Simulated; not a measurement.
SiF4 on a (111) slab of HfO2 (Fm-3m (No. 225)), 9 planes, outer planes O (top) and O (bottom), its top face closed with OH (H on the anions), its bottom face bare, 1 a cell of 44.6 Å², relaxed and still whole (its atoms last):

```xyz
53
Lattice="7.1741 0.0000 0.0000 -3.5871 6.2130 0.0000 0.0000 0.0000 29.5762" Properties=species:S:1:pos:R:3 pbc="T T T"
O     1.7935    3.1065    8.0000
O     3.5871    0.0000    8.0000
O    -1.7935    3.1065    8.0000
O     0.0000    0.0000    8.0000
Hf    1.7935    1.0355    8.7322
Hf    0.0000    4.1420    8.7322
Hf    5.3806    1.0355    8.7322
Hf    3.5871    4.1420    8.7322
O     3.5871    2.0710    9.4644
O     1.7935    5.1775    9.4644
O     0.0000    2.0710    9.4644
O    -1.7935    5.1775    9.4644
O     3.5871    4.1420   10.9288
O     5.3806    1.0355   10.9288
O     0.0000    4.1420   10.9288
O     1.7935    1.0355   10.9288
Hf    3.5871    2.0710   11.6610
Hf    1.7935    5.1775   11.6610
Hf    0.0000    2.0710   11.6610
Hf   -1.7935    5.1775   11.6610
O    -1.7935    3.1065   12.3932
O     0.0000    0.0000   12.3932
O     1.7935    3.1065   12.3932
O     3.5871    0.0000   12.3932
O    -1.8135    5.2068   13.9013
O    -0.0554    1.9991   13.7437
O     1.7652    5.4311   13.8849
O     3.7379    1.9418   13.9324
Hf   -1.7860    3.1295   14.6722
Hf    0.0016    0.0230   14.4954
Hf    1.7788    3.0568   14.5500
Hf    3.4682   -0.0750   14.6176
O     0.0692    4.0401   15.1026
O     1.7456    1.1337   15.3683
O     3.4779    4.1363   15.2204
O     5.9154    1.2849   15.7135
O    -1.8816    3.5365   16.9393
O     0.7354   -0.2497   17.4944
O     1.8002    4.0938   17.2860
O     3.9930   -0.0814   16.7079
H     4.9807    4.4392   17.2282
H     7.6213    0.0233   18.3822
H     1.1823    4.9424   17.1529
H     3.5367    0.4784   17.3591
H    -1.0686    3.3471   17.4506
H     1.2057    0.5066   17.0669
H     2.6750    4.2764   16.8473
H     5.3062    0.8891   16.3945
Si    1.8362    3.1892   18.9750
F     2.5514    4.5034   19.5725
F     2.7430    2.0920   18.1816
F     0.2163    3.1397   18.7559
F     1.7907    2.3449   20.3550
```

Level of theory: DFT PBE+D3(BJ), scalar-relativistic, plane waves, PAW. Settings: cutoff 420 eV, Γ-centred mesh 3×3×1 on the computed 53-atom cell, Gaussian smearing of 0.05 eV; no spin polarisation. A dipole correction removes the field between periodic images along c.

It binds with 0.95 eV a molecule against the clean slab and the free molecule (no zero-point or thermal terms); its shortest contact is F–H 1.84 Å. Take first-order desorption with no barrier to adsorption, no reaction on the face and an assumed prefactor of 10^13 s⁻¹.

(1) How long does a molecule stay at 300 K?

(2) Where does its peak lie in a desorption experiment heated at 1 K/s?

(3) Is this physisorption or chemisorption?

The molecule may also break up before it leaves, which wasn't tried.

Answers

(1) τ = ν⁻¹·exp(E/k_BT) with k_BT = 0.0259 eV: E/k_BT = 36.7, so τ ≈ 9×10^2 s. It outlasts a purge of seconds.

(2) The peak obeys E/(k_B·T_p²) = (ν/β)·exp(−E/k_BT_p). Solving gives T_p ≈ 341 K (E/k_BT_p = 32.3). An error of 0.1 eV in E moves it by about 36 K, and larger molecules have larger prefactors, which lowers it.

(3) The tightest contact, Si–O 1.92 Å, is 1.08 times the sum of covalent radii, and deformation and lateral interaction add up to +1.29 eV. This is chemisorption.

The reference crystal is the fluorite-type form of HfO2, which isn't its usual structure.

Wall time of the runs, where recorded: PBE+D3(BJ) cell relaxation (3 atoms), 2.6 s on 4 threads; PBE+D3(BJ) single point (3 runs, 5 to 53 atoms), 1.8 to 26 s each on 8 threads; PBE+D3(BJ) relaxation (4 runs, 5 to 53 atoms), 36 s to 28 min each on 1 to 8 threads. They ran on Intel Xeon 6975P-C (Granite Rapids) or Intel Xeon Platinum 8488C (Sapphire Rapids), where recorded. Launch command of the longest: `dft run input.yaml --threads 8 --pin off --max-ram 20480MiB --backend cpu --events-out ev --progress --plain --runs-dir out`. This isn't a like-for-like benchmark. Some hosts were shared, so the times are rough. The program was a development build.
